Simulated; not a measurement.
Input and command of a calculation (plane waves; scalar-relativistic PAW potentials unless the input names others):

```yaml
crystal:
  lattice:
    - [4.056, 0.0, 0.0]
    - [0.0, 4.056, 0.0]
    - [0.0, 0.0, 4.056]
  atoms:
    - { symbol: Li, position: [0.5, 0.0, 0.0] }
    - { symbol: Li, position: [0.0097608481, 0.4987968442, -0.0051380671] }
    - { symbol: Li, position: [0.0, 0.0, 0.5] }
    - { symbol: Br, position: [0.5, 0.5, 0.5] }
    - { symbol: O, position: [0.0, 0.0, 0.0] }
basis:
  ecutwfc: 420
kpoints:
  mp_grid: { grid: [6, 6, 6] }
hamiltonian:
  xc: pbesol
  pseudopotentials: { kind: nc }
scf:
  occupations: { method: gaussian, width: 0.02 }
  max_iter: 80
output:
  forces: true
  eigenvalues: true
  stress: true
magnetization:
  spin_polarized: true
  spin_orbit: true
```

```bash
dft run input.yaml --threads 1 --pin off --max-ram 1331MiB --backend cpu --events-out ev --progress --plain --runs-dir out
```

Q: What will the program do with this input?

A: The program refuses it, because of spin-orbit coupling on scalar files and without noncollinear: true (magnetization: not typed → {"spin_polarized": true, "spin_orbit": true}; hamiltonian.pseudopotentials: not typed → {"kind": "nc"}). Without those keys it is accepted.

Abridged log:
```
Error: 2 input errors — fix all and re-run
  1. inconsistent input (magnetization.spin_orbit, magnetization.noncollinear): true requires noncollinear: true — spin–orbit coupling acts on 2-spinor wavefunctions; set both flags
  2. inconsistent input (magnetization.spin_orbit, hamiltonian.pseudopotentials.kind): true requires a fully-relativistic hamiltonian.pseudopotentials.kind (nc_fr or paw_fr), or kind: all_electron without datasets and paw, which then solves Dirac's equation on LAPW. paw_fr resolves this project's PAW files (source: dft) by j as it reads them
```